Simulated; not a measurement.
# ZrRh, one cell by several methods

```
Zr Rh
1.0
     3.28272    0.00000    0.00000
     0.00000    3.28272    0.00000
     0.00000    0.00000    3.28272
Zr Rh
1 1
Direct
  0.50000 0.50000 0.50000
  0.00000 0.00000 0.00000
```

Atoms are numbered in the order listed.

The cell is the one relaxed in the Materials Project (mp-2808), not relaxed further here; entries there can be hypothetical.

Spin polarisation is left out, and whether a magnetic state lies lower isn't shown here.

Levels of theory: DFT, r2SCAN, PAW with the program's default frozen-core files, scalar-relativistic; DFT, r2SCAN, all-electron LAPW, scalar-relativistic.

For PAW: a Γ-centred 12×12×12 k mesh, Fermi–Dirac smearing of 0.05 eV, cutoff 500 eV, no spin polarisation; the PAW files were made with PBE, and the program remakes their frozen cores for this functional. LAPW targets a basis error of 1 meV/atom. The runs share mesh, smearing and spin set-up. Plane-wave (PAW) pressures include the program's estimate of the Pulay term.

Stress and pressure are positive in compression.

Levels count from the Fermi level.

PAW results:

| quantity | PAW |
| --- | --- |
| pressure (GPa) | -0.47 |
| highest filled level at X (eV) | -1.222 |
| lowest empty level at X (eV) | 0.141 |
| highest filled level at M (eV) | -0.296 |
| lowest empty level at M (eV) | 1.043 |
| highest filled level at Γ (eV) | -2.536 |
| lowest empty level at Γ (eV) | 1.159 |

Problem. What does LAPW (all electrons) give for the same quantities?

Solution. 
```csv
quantity,LAPW
pressure (GPa),-0.47
highest filled level at X (eV),-1.224
lowest empty level at X (eV),0.141
highest filled level at M (eV),-0.295
lowest empty level at M (eV),1.042
highest filled level at Γ (eV),-2.535
lowest empty level at Γ (eV),1.160
```

Cost: of two timed runs behind this (inputs of 2 atoms), the shorter took 12 s of wall time and the longer 20 s, on one thread (processor not recorded). The program was a development build.
